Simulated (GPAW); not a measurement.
Runs of GPAW 26.7.0 on TiTe2. Symmetry: P-3m1, No. 164, trigonal system. Conventional cell: a = 3.777 Å, b = 3.777 Å, c = 6.498 Å, α = 90.00°, β = 90.00°, γ = 120.00°. Te (site symmetry 3m) is surrounded by 3 Ti at 2.77 Å. Ti (site symmetry -3m) has 6 Te at 2.77 Å as nearest neighbours. 

```tsv
task	level	potentials or basis	spin	cell	band path	band points	spin axis theta (degrees)	spin axis phi (degrees)	soc after scf	gap on the mesh (eV)	pressure (GPa)	relaxed volume (Å³/atom)	largest force (eV/Å)
band structure	BP86	PAW data sets generated in the run's folder for this functional, pw	SOC, no magnetisation	as given	GMKGALHA,LM,KH	100	90	45	second variation	-	(a)	-	0.09
relaxation of cell and atoms	OLYP	PAW data sets generated in the run's folder for this functional, pw	off	relaxed	-	-	-	-	-	none	0.0	38.20	0.01
relaxation of cell and atoms	M06-L	GPAW PAW data sets (gpaw-data 1.2.1), pw	off	relaxed to -1 GPa	-	-	-	-	-	none	-1.1	-	0.03
relaxation of cell and atoms	PBEsol	PAW data sets generated in the run's folder for this functional, pw	off	relaxed	-	-	-	-	-	none	0.1	25.19	0.01
```

Alike in all rows: k mesh 6 × 6 × 3; cutoff (eV) 600; smearing fermi-dirac 0.05 eV.

Task: Fill in the values left out.

Result: (a) 1.0.

Caveats: the real-space grid changes only in steps as the cell moves (some runs); spin-orbit coupling was added after a scalar SCF, so levels and gaps hold it while energy, forces, pressure and moments don't (some runs); this program's spin-orbit splittings come out too wide for heavy elements (some runs); the volume moved by over 15 % at a fixed basis, so the end points are rough (some runs); this functional lacks dispersion, which binds the layers, so the pressure and a relaxed spacing across them are unreliable, and here the layers came unbound (some runs); the volume moved by +43 % from the deposited cell, more than functionals usually miss (some runs); the PAW data sets were made with another functional, which shifts forces and pressure a little (some runs).

A k mesh can miss the band edges, and rows without SOC leave out spin-orbit coupling on Te.

A gap of «none» marks a metal or a gap under the smearing width.

Runs at the PBE level aren't shown here.

Wall times with 3 atoms in the input: BP86 band structure, 2.2 min; PBEsol cell relaxation, 7.7 min; OLYP cell relaxation, 8.1 min; M06-L cell relaxation, 31 min. They ran on one thread of Arm Neoverse V1. This isn't a like-for-like benchmark. The hosts were shared, so the times are rough.
